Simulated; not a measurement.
## What is wrong with this input? (NbAs2)

Intended: NbAs2, r2SCAN, plane waves and PAW. The input:

```yaml
crystal:
  lattice:
    - [4.684, -1.698, 0.0]
    - [4.684, 1.698, 0.0]
    - [-3.83093, 0.0, 6.79326]
  atoms:
    - { symbol: Nb, position: [0.1574, 0.1574, 0.1965] }
    - { symbol: Nb, position: [0.8426, 0.8426, 0.8035] }
    - { symbol: As, position: [0.4059, 0.4059, 0.1084] }
    - { symbol: As, position: [0.5941, 0.5941, 0.8916] }
    - { symbol: As, position: [0.86, 0.86, 0.472] }
    - { symbol: As, position: [0.14, 0.14, 0.528] }
basis:
  ecutwfc: 500
kpoints:
  mp_grid: { grid: [12, 12, 6] }
hamiltonian:
  xc: r2scan
scf:
  occupations: { method: gaussian, width: 0.1 }
  max_iter: 2
  convergence: { accept_max_iter: true }
  initial_density: { chi_scale: 0, normalization: atom }
output:
  forces: true
  stress: true
  eigenvalues: true
```

Command:

```bash
dft run input.yaml --threads 1 --pin off --max-ram 2560MiB --backend cpu --events-out ev --progress --plain --runs-dir out
```

From the log (HF is the Harris–Foulkes energy, dr2 the density residual in eV):

```text
Warning: output.stress: scf.convergence.accept_max_iter lets an SCF close with its threshold on dr2 unmet. What such a close leaves in the stress no threshold then bounds, and a free energy that looks settled does not show it. To mend it, remove scf.convergence.accept_max_iter
Pseudopotential: Nb, paw, valence charge 13, recommended cutoff 500 eV (meta_gga)
Pseudopotential: As, paw, valence charge 15, recommended cutoff 500 eV (meta_gga)
Crystal: 6 atoms, lattice volume = 108.059 Å³
Basis set: ecut = 500 eV, 2723 PW (Γ), exchange–correlation on 160×160×240 points (64 copies of the dense FFT grid, shifted against one another)
Bands: 52, of which v1, the nominal top of the filled ones, is band 43 counted from 1 (42 counted from 0)
Symmetry: 4 space group operations
Space group: C2/m (ITA 12), of the structure as read, at distance tolerance 4.8e-5 Å
k-points: 242 of 864
PAW frozen core: Nb, regenerated for the run's functional (the file was generated under x = pbe(κ = 0.804, μ = 0.2195), c = pbe(β = 0.0667))
PAW frozen core: As, regenerated for the run's functional (the file was generated under x = pbe(κ = 0.804, μ = 0.2195), c = pbe(β = 0.0667))
Initial density: superposition of atomic densities
SCF iter   1: HF=-28590.785356 eV  Δρ=7.04e-2  dr2=9.10e0  dr2_τ=3.07e-1
SCF iter   2: F=-28588.713690 eV  HF=-28589.312321 eV  Δρ=3.17e-2  dr2=1.25e0  dr2_τ=1.83e-1
stopped at the declared iteration budget: scf.max_iter = 2 spent with dr2 = 1.3e0 eV against the standard gate 1.0e-7 eV (scf.convergence.accept_max_iter; the run is reported unconverged — every observable carries the unconverged density's error)
SCF 1 stopped at its iteration budget after 2 iterations (unconverged): F = -28588.713690 eV  dr2 = 1.25e0
SCF stopped at the declared iteration budget after 2 iterations (unconverged)
the last check of whether an eigenvalue changes by more than its tolerance under the output density was not made (not_closed_by_the_thresholds)
Free energy (F): -28588.713690 eV
E sigma→0 (E₀):  -28588.712641 eV
Entropy (-TS):   -0.002097 eV (-0.350 meV/atom)
Fermi energy:    14.712126 eV
--- Forces (eV/Å), atoms counted from 1 ---
  atom   1  Nb     0.00667244     0.00000000    -0.19704124
  atom   2  Nb    -0.00667244     0.00000000     0.19704124
  atom   3  As     0.04443957     0.00000000    -0.02779157
  atom   4  As    -0.04443957     0.00000000     0.02779157
  atom   5  As     0.20272774     0.00000000     0.12409749
  atom   6  As    -0.20272774     0.00000000    -0.12409749
--- Stress (GPa, compression-positive) ---
        4.341649      -0.000000      -0.216058
       -0.000000       4.518843      -0.000000
       -0.215887      -0.000000       4.341005
  P = ⅓ Tr σ = 4.4005 GPa (44.005 kbar)
```

Question: What is wrong, and how is it cured?

Answer: The fault is an unconverged density accepted at the iteration limit. The numbers come from a density that isn't self-consistent. The cure is a higher limit and no acceptance.

Mended input, as a difference (which also takes the starting density of the reference run):

```diff
 scf:
-  max_iter: 2
-  convergence: { accept_max_iter: true }
-  initial_density: { chi_scale: 0, normalization: atom }
```

With the mended input the run converges and gives a pressure of 1.25 GPa, a largest force of 0.171 eV/Å, no gap.

The mended run took 5.4 min on 1 thread of AMD EPYC (Zen 3) (shared host), peak memory 1.5 GiB.